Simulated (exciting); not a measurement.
The system is SnS.

```
Sn S
1.0
     0.00000    3.26514    3.26514
     3.26514    0.00000    3.26514
     3.26514    3.26514    0.00000
Sn S
1 1
Direct
  0.00000 0.00000 0.00000
  0.25000 0.25000 0.25000
```

Measurements of this composition are mostly on another form, of space group No. 62.

Base run:

* Program: exciting sodium
* Functional: RPBE
* Potentials or basis: all-electron LAPW+lo, shipped species files, valence relativity iora*
* rgkmax: 7.5
* k mesh: 7 × 7 × 7
* Occupations: gaussian, width 0.05 eV
* Spin: no spin polarisation

Its results: band gap on the k mesh 0.52 eV, indirect (least direct gap 0.91 eV).

Question: The run is repeated on the same cell with these changes: functional from RPBE to PBE; occupations from gaussian, width 0.05 eV to gaussian, width 0.1 eV. What comes out?

Answer: Band gap on the k mesh 0.41 eV, indirect (least direct gap 0.81 eV).

Caveats: spin-orbit coupling is left out, which moves the levels of the heavy elements; an odd mesh through Γ misses points on the zone boundary, where band edges often lie.

Wall times with 2 atoms in the input: PBE single point, 2.9 min; RPBE single point, 3.3 min. They ran on one thread of Arm Neoverse V2. Launch command: `OMP_NUM_THREADS=1 exciting_smp`. This isn't a like-for-like benchmark. The hosts were shared with other jobs, which can slow a run.
